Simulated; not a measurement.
## Zr2CN under changes of volume

One of the cells (12.590 Å³/atom); the others are scaled copies at fixed shape and fractional positions:

```
CELL_PARAMETERS angstrom
1.64498 0.94973 5.37262
-1.64498 0.94973 5.37262
0.00000 -1.89946 5.37262
ATOMIC_POSITIONS crystal
Zr 0.25093 0.25093 0.25093
Zr 0.74907 0.74907 0.74907
N 0.50000 0.50000 0.50000
C 0.00000 0.00000 0.00000
```

The cell comes from a database or a generator and needn't be the stable form of this composition.

| Property | Result |
| --- | --- |
| Program | unnamed code |
| Functional | r2SCAN |
| Potentials or basis | built-in PAW |
| Cutoff | 500 eV (not typed: the program's choice for these potentials) |
| k mesh | 9 × 9 × 9 |
| Occupations | fermi-dirac, width 0.05 eV |
| Spin | no spin polarisation |

```tsv
volume (Å³/atom)	energy over the lowest point (meV/atom)	pressure (GPa)	largest force (eV/Å)
11.835	?	?	?
12.087	15.88	10.7	0.103
12.339	3.64	5.0	0.043
12.590	0.00	-0.2	0.013
12.842	4.13	-4.9	0.066
13.094	15.26	-9.1	0.116
13.346	32.71	-13.0	0.163
```

Problem. What does the run at 11.835 Å³/atom give?

Solution. Energy over the lowest point 37.66 meV/atom; pressure 17.1 GPa; largest force 0.167 eV/Å.

Worked out: A Birch-Murnaghan fit of order 3 (a polynomial in V^(-2/3)) to the other rows has its minimum at 12.58 Å³/atom with B0 = V·E''(V) = 248 GPa and B' = 4.2 at fixed shape and positions, which overstates the stiffness. It gives 37.71 meV/atom at 11.835 Å³/atom, against the run's 37.66, and -dE/dV = 17.1 GPa, against 17.1.

Energies are extrapolated to zero smearing.

Caveats: the PAW data sets come from PBE, with cores solved anew for the run's functional, which leaves a small shift of forces and pressure.

Run times: 7 timed runs behind this (r2SCAN single point; inputs of 4 atoms) needed 6.6 to 8.6 s of wall time each (median 6.8 s), on 2 threads of Intel Xeon Platinum 8259CL (Skylake/Cascade Lake). Launch command: `dft run input.yaml --threads 2 --pin off --max-ram 5632MiB --backend cpu --events-out ev --progress --plain --runs-dir out`. The hosts were shared with other jobs. The program was a development build.
